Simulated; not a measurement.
Runs of the program on Ni. It takes space group Fm-3m (No. 225, cubic). Conventional cell: a = 3.475 Å, b = 3.475 Å, c = 3.475 Å, α = 90.00°, β = 90.00°, γ = 90.00°. Ni (site symmetry m-3m) is surrounded by 12 Ni at 2.46 Å.

```tsv
task	level	spin	cell	cutoff (eV)	smearing	basis error allowed	gap on the mesh (eV)	pressure (GPa)	moment (μB)	V0 of scaled cells (Å³/atom)	relaxed volume (Å³/atom)	B0 (GPa)
relaxation of cell and atoms	BLYP	collinear, ferromagnetic start	relaxed	-	fermi-dirac 0.05 eV	0.001 eV/atom	-	0.0	0.62	-	(d)	-
band structure	PBE	collinear, ferromagnetic start	as given	320	fermi-dirac 0.05 eV	0.001 eV/atom	-	8.1	(c)	-	-	-
band structure	LDA	collinear, ferromagnetic start	as given	320	fermi-dirac 0.05 eV	0.001 eV/atom	-	(b)	0.62	-	-	-
equation of state	PBE	collinear, ferromagnetic start	as given	-	fermi-dirac 0.05 eV	0.0005 eV/atom	-	-	-	10.88	-	200
equation of state	r2SCAN	collinear, ferromagnetic start	as given	-	fermi-dirac 0.05 eV	0.001 eV/atom	-	-	-	(a)	-	210
single point	PBE	collinear, ferromagnetic start	as given	320	gaussian 0.027 eV	0.001 eV/atom	none	8.0	0.64	-	-	-
band structure	PBEsol	collinear, random start	as given	344	tetrahedron	0.0005 eV/atom	-	-2.6	0.60	-	-	-
equation of state	LDA	collinear, ferromagnetic start	as given	-	fermi-dirac 0.05 eV	0.001 eV/atom	-	-	-	10.03	-	257
single point	PBE	collinear, ferromagnetic start	as given	320	gaussian 0.014 eV	0.001 eV/atom	none	8.0	0.64	-	-	-
single point	PBE	collinear, ferromagnetic start	as given	320	gaussian 0.024 eV	0.001 eV/atom	none	8.0	0.64	-	-	-
single point	PBE	collinear, ferromagnetic start	as given	320	gaussian 0.016 eV	0.001 eV/atom	none	8.0	0.64	-	-	-
relaxation of cell and atoms	RPBE	collinear, ferromagnetic start	relaxed	-	fermi-dirac 0.05 eV	0.001 eV/atom	-	0.0	0.64	-	11.20	-
```

Alike in all rows: potentials or basis all-electron LAPW, scalar-relativistic; k mesh 13 × 13 × 13.

Problem. Estimate the missing entries.

Solution. (a) 10.50; (b) -10.3; (c) 0.63; (d) 11.43.

A k mesh can miss the band edges.

A gap of «none» marks a metal or a gap under the smearing width.

Not every run made on this cell is shown here.

Time and hardware: 12 timed runs behind this took 6 s to 1.8 min of wall time each (median 12 s), on 2 threads of various Arm Neoverse and Intel Xeon processors. For example: PBE single point (4 runs), 6 to 6.1 s each; PBE band structure, 9.5 s; PBEsol band structure, 14 s; BLYP cell relaxation, 28 s; LDA equation of state, 49 s; r2SCAN equation of state, 1.8 min. Each time covers all that its run computed. The hosts were shared, so the times are rough. The program was a development build.
